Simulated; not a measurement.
ZrO2:

```
Zr O
1.0
     5.26000    0.00000    0.00000
     0.00000    5.06800    0.00000
     0.00000    0.00000    5.07700
Zr O
4 8
Direct
  0.53000 0.73300 0.25000
  0.47000 0.26700 0.75000
  0.03000 0.26700 0.25000
  0.97000 0.73300 0.75000
  0.72900 0.46300 0.50000
  0.27100 0.53700 0.00000
  0.22900 0.53700 0.50000
  0.77100 0.46300 0.00000
  0.86100 0.93200 0.39400
  0.13900 0.06800 0.89400
  0.36100 0.06800 0.39400
  0.63900 0.93200 0.89400
```

Measurements of this composition are mostly on another form, of space group No. 14.

Base run:

```yaml
Program: an electronic-structure code
Functional: PBEsol
Potentials_or_basis: all-electron LAPW, scalar-relativistic
Cutoff: 334 eV
Density_cutoff: 1335 eV
Basis_error_allowed: 0.002 eV/atom
k_mesh: 5 × 5 × 5
Occupations: fermi-dirac, width 0.05 eV
Spin: no spin polarisation
```

Its results: band gap on the k mesh 3.82 eV, indirect (least direct gap 4.02 eV); pressure -1.0 GPa; largest force 0.217 eV/Å.

Question: After a change of settings the same cell gave: band gap on the k mesh 4.39 eV, indirect (least direct gap 4.59 eV); pressure 2.4 GPa; largest force 0.229 eV/Å. Which change was it?
A. functional from PBEsol to LDA
B. functional from PBEsol to PBE
C. functional from PBEsol to r2SCAN

Answer: C.

r2SCAN gives the wider gap, since meta-GGAs in the generalised Kohn-Sham scheme recover part of the derivative discontinuity.

Not every run made on this cell is shown here.

Wall time of the runs with 12 atoms in the input: LDA band structure, 67 s; PBE band structure, 70 s; PBEsol band structure, 71 s; r2SCAN band structure, 74 s. They ran on 8 threads of Intel Xeon at 2.7 GHz. Launch command: `dft run input.yaml --threads 8 --pin off --max-ram 24576MiB --backend cpu --events-out ev --progress --plain --runs-dir out`. Each time covers all that its run computed. The hosts were shared with other jobs. The program was a development build.
